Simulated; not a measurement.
NdAl (Pm-3m); spin–orbit coupling, moments along [110].

```
CELL_PARAMETERS angstrom
3.73000 0.00000 0.00000
0.00000 3.73000 0.00000
0.00000 0.00000 3.73000
ATOMIC_POSITIONS crystal
Nd 0.50000 0.50000 0.50000
Al 0.00000 0.00000 0.00000
```

Geometry: a structure as deposited in COD; nothing is relaxed.

Functional, mesh and filling: PBE, 8×8×8 k mesh, Fermi–Dirac smearing of 0.025 eV. PAW means the program on its default frozen-core files. Site moments are integrated in spheres about the atoms. Start moments (μB): Nd1 3.3.

Iteration by iteration:

```csv
iteration,Harris–Foulkes energy less the last (meV),density residual (eV),∫|m| (μB)
1,1139.354,1.9e-01,3.3899
2,602.202,8.1e-02,3.4100
3,315.245,1.9e-01,3.3244
4,122.705,6.5e-03,3.3882
5,209.078,4.3e-03,3.3913
6,319.182,2.5e-03,3.4081
7,368.869,3.1e-02,3.4713
8,16.846,5.4e-04,3.4465
9,-1.993,1.2e-03,3.4177
10,-3.359,2.8e-03,3.4187
11,-0.687,3.4e-04,3.3948
12,-0.081,1.7e-03,3.3755
13,-12.580,2.1e-01,3.5801
14,0.005,2.4e-04,3.3855
15,0.004,3.7e-06,3.3907
16,-0.001,2.5e-05,3.3909
17,0.001,9.7e-07,3.3889
18,0.000,6.6e-06,3.3871
19,0.000,2.7e-06,3.3873
20,0.000,5.0e-07,3.3876
21,0.000,1.2e-07,3.3876
22,0.000,1.5e-08,3.3877
23,0.000,3.0e-10,3.3876
24,0.000,3.9e-09,3.3876
25,0.000,1.8e-10,3.3876
26,0.000,5.6e-10,3.3876
```

Site moments (μB): Nd1 (2.26, 2.26, 0.00); Al2 (0.00, 0.00, 0.00). Cell moment 3.35 μB.

Without U a semilocal functional puts the f levels too near the Fermi level, which can change moments and the order of magnetic states; site and cell moments are spin moments. With open f shells a run can end in a state that isn't the lowest. The state reached may lie above the lowest one, so it isn't offered as the ground state. These are results for the start and cell typed. The real compound can order otherwise, in a larger cell, or not at all, since semilocal functionals at zero temperature often overstate magnetism.

The run behind this (2 atoms in its input) took 81 s of wall time on 2 threads of Arm Neoverse V2, with a peak memory of 0.66 GiB. The command was `dft run input.yaml --threads 2 --pin off --max-ram 4096MiB --backend cpu --events-out ev --progress --plain --runs-dir out`. The host was shared with other jobs. The program was a development build.
